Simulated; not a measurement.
# Ta2O5: the effect of Hubbard term

Ta2O5:

```
Ta O
1.0
     3.84141    0.00000    0.00000
     0.00000    3.86272    0.00000
    -1.81894    0.00000    6.52896
Ta O
2 5
Cartesian
  0.9667 0.0000 1.3625
  1.0558 0.0000 5.1665
  1.0112 0.0000 3.2645
  2.8771 0.0000 0.8447
  -0.8547 0.0000 5.6843
  0.9311 1.9314 1.3167
  1.0914 1.9314 5.2123
```

The cell comes from a database or a generator and needn't be the stable form of this composition.

Alike in all runs:

```yaml
Program: an electronic-structure code
Task: density of states
Functional: PBE
Potentials_or_basis: built-in PAW
Cutoff: "420 eV (not typed: the program's choice for these potentials)"
k_mesh: 5 × 5 × 3
Occupations: fermi-dirac, width 0.05 eV
Spin: no spin polarisation
Hubbard_projectors: ortho-atomic (the default)
Double_counting: fll (the default)
```

| Hubbard term | gap on the mesh (eV) | pressure (GPa) | largest force (eV/Å) |
| --- | --- | --- | --- |
| Ta d U = 3 eV | 2.75 | 5.5 | 0.04 |
| Ta d U = 4 eV | 2.88 | 6.1 | 0.07 |
| Ta d U = 5 eV | ? | ? | ? |
| Ta d U = 6 eV | 3.19 | 7.2 | 0.13 |
| Ta d U = 8 eV | 3.55 | 8.5 | 0.20 |

Task: What does the run with Hubbard term Ta d U = 5 eV give?

Result: gap on the mesh 3.03 eV; pressure 6.6 GPa; largest force 0.10 eV/Å.

Worked out: A parabola through the other rows of the gap on the mesh, of slope 0.153 eV per eV there, gives 3.03 eV, against the run's 3.03. A straight line through the other rows of the pressure, of slope 0.595 GPa per eV, gives 6.7 GPa, against the run's 6.6. A straight line through the other rows of the largest force, of slope 0.0319 eV/Å per eV, gives 0.10 eV/Å, against the run's 0.10.

Caveats: odd divisions of the mesh miss points on the zone boundary, where band edges often lie, so the gap on the mesh can be too wide; spin-orbit coupling is left out, which moves the levels of the heavy elements; the density of states is complete only up to the lowest level of the last band computed.

A k mesh can miss the band edges.

Time and hardware: 5 timed runs behind this (inputs of 7 atoms) needed 5.9 to 6 s of wall time each (median 5.9 s), on 4 threads of Arm Neoverse V1. Launch command: `dft run input.yaml --threads 4 --pin off --max-ram 11264MiB --backend cpu --events-out ev --progress --plain --runs-dir out`. The hosts were shared, and the program was a development build.
